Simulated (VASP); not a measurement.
**GaAs: single point with PBEsol**

The system is GaAs.

```
CELL_PARAMETERS angstrom
2.67506 0.00000 0.00000
0.00000 5.26948 0.00000
0.00000 0.00000 2.82210
ATOMIC_POSITIONS crystal
Ga 0.00000 0.50854 0.64939
As 0.00000 0.00000 0.00061
```

The cell comes from a database or a generator and needn't be the stable form of this composition.

The cell isn't the ideal one: one atom moved.

```yaml
Program: VASP 6.6.1
Task: single point
Functional: PBEsol
Potentials_or_basis: VASP PAW PBE potentials, release 64 (Ga_d, As)
Cutoff: 520 eV
k_mesh: 16 × 8 × 14
Occupations: gaussian, width 0.1 eV
Spin: no spin polarisation
Dipole_correction: no
Further_INCAR_settings: ALGO = Fast; EDIFF = 1e-06; NBANDS = 16
```

* Pressure: -3.5 GPa
* Largest force: 0.090 eV/Å
* Band gap on the k mesh: none (metal or under the smearing width)

Forces on the atoms (eV/Å):
```
Ga   0.000 -0.074  0.053
As   0.000  0.074 -0.053
```

Stress tensor (GPa, compression positive):
```
-2.99  0.00  0.00
 0.00 -3.62  0.16
 0.00  0.16 -3.85
```

Levels at points of the mesh, in eV from the Fermi level:
```
           k point  band 7  band 8  band 9  band 10  band 11  band 12
(0.00, 0.00, 0.00)   -7.64   -5.44    3.87     5.64     7.03     7.80
(0.50, 0.00, 0.00)   -6.03   -3.04   -2.32    -1.59     3.55     6.33
(0.00, 0.50, 0.00)   -9.55   -0.55    0.75     4.01     5.82     8.60
(0.50, 0.50, 0.00)   -5.62   -5.29   -2.88     2.83     4.49     6.45
(0.00, 0.00, 0.50)   -6.68   -3.09   -2.14    -1.93     1.23     7.63
(0.50, 0.00, 0.50)   -3.51   -3.35    0.17     0.73     1.44     1.76
(0.00, 0.50, 0.50)   -5.91   -5.47   -3.95     2.41     4.37     7.63
(0.50, 0.50, 0.50)   -3.40   -3.02   -1.46     0.11     0.27     3.47
```

Wall time 2.4 min on 1 thread of Intel(R) Xeon(R) Platinum 8559C (Emerald Rapids), on a shared host, peak memory 0.43 GiB.

Caveat: the PAW data sets were made with another functional, which shifts forces and pressure a little.
